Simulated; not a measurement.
## TlCl at 5 GPa: from Born charge to LO–TO splitting and polaron coupling

Level of theory: DFT PBEsol, scalar-relativistic, plane waves, PAW. Cutoff 420 eV, 8×8×8 k-points (Γ-centred), fixed occupations. No spin polarisation. Phonons by linear response, acoustic sum rule imposed.

The cell, relaxed at 5 GPa:
```yaml
crystal:
  lattice:
    - [0.00000, 3.01422, 3.01422]
    - [3.01422, 0.00000, 3.01422]
    - [3.01422, 3.01422, 0.00000]
  atoms:
    - { symbol: Tl, position: [0.00000, 0.00000, 0.00000] }
    - { symbol: Cl, position: [0.50000, 0.50000, 0.50000] }
```

Spin–orbit coupling is left out, which matters for heavy elements. Other phases may be more stable at this pressure.

Linear response gives ν_TO = 121.3 cm⁻¹, Born charges ±2.000 e (positive on Tl) and ε∞ = 5.792. The primitive cell holds 54.772 Å³, and the masses are 204.380 and 35.450 amu.

Task: Find ν_LO and the static dielectric constant.

Result: The long-wave field adds a restoring force: ω_LO² − ω_TO² = Z*²e²/(ε_vac ε∞ μV). In these units ν_LO² − ν_TO² = 4.92064×10⁷ Z*²/(μ V ε∞) cm⁻², with μ = m₁m₂/(m₁ + m₂) = 30.210 amu: 20547 cm⁻². So ν_LO = √(121.3² + 20547) = 187.8 cm⁻¹, and the run gives 187.8. Lyddane–Sachs–Teller then gives ε0 = ε∞ (ν_LO/ν_TO)² = 13.88, against 13.88 in the run (it forms both from the same three quantities, so the match checks the arithmetic only). Between ν_TO and ν_LO the dielectric function is negative and an undamped crystal reflects fully: a reststrahlen band from 53.3 to 82.5 μm.

Task: What do the Clausius–Mossotti polarisability and the Szigeti charge come to?

Result: With the Lorentz local field, α = (3V/4π)(ε∞ − 1)/(ε∞ + 2) = 8.04 Å³ for the pair, and e_S = 3Z*/(ε∞ + 2) = 0.77 e. The Born charge includes the electrons' response to the dipole's own local field, and e_S takes that enhancement out. The Lorentz field assumes point-like polarisable ions, a poor picture once ε∞ is this large, since the electron clouds then overlap or are shared, so both numbers are formal here.

Task: How strongly does a slow electron couple to the LO mode?

Result: For one isotropic parabolic band, Fröhlich's constant is α_F = (1/ε∞ − 1/ε0) √(m* Ry/ħω_LO), with Ry = 13.606 eV, ħω_LO = 23.3 meV and m* in free-electron masses: α_F = 0.1006 × 24.18 × √m* = 2.43 √m*. The band mass isn't part of this run; for m* = 0.1, 0.3 and 1 it gives 0.77, 1.33, 2.43. In weak coupling the polaron lies α_F ħω_LO below the band edge (31 meV at m* = 0.3) with a mass m*(1 + α_F/6); past α_F of about 5 or 6 that expansion fails. A semilocal functional's ε∞ tends to be too large, which taken alone lowers α_F.

This rock-salt form isn't the usual stable structure of the compound at low pressure.

Run time: the PBEsol phonon run behind this needed 31 s on one thread (processor not recorded). The program was a development build.
